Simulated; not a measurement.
Input and command of a calculation (plane waves; scalar-relativistic PAW potentials unless the input names others):

```yaml
crystal:
  lattice:
    - [0.0, 2.9370319028, 2.9370319028]
    - [2.9370319028, 0.0, 2.9370319028]
    - [2.9370319028, 2.9370319028, 0.0]
  atoms:
    - { symbol: Ge, position: [0.0, 0.0, 0.0] }
    - { symbol: Ge, position: [0.25, 0.25, 0.25] }
basis:
  ecutwfc: 420
kpoints:
  mp_grid: { grid: [14, 14, 14] }
hamiltonian:
  xc: pbe
scf:
  max_iter: 60
output:
  forces: true
  eigenvalues: true
  stress: true
```

```bash
dft run input.yaml --threads 1 --pin off --max-ram 2560MiB --backend cpu --events-out ev --progress --plain --runs-dir out
```

**Question.** What will the program do with this input?

**Answer.** The program refuses it, because of no occupation method (scf.occupations: {"method": "gaussian", "width": 0.1} → not typed). With the sound run's settings it is accepted.

Abridged log:
```
Error: YAML parse error: `scf.occupations.method` is required: fixed only where the cell keeps a band gap throughout the run, explicit beside scf.occupations.values (under evaluate: without them), else a smearing such as fermi_dirac (scf.occupations.width is optional; its entry in the input reference gives the default)
```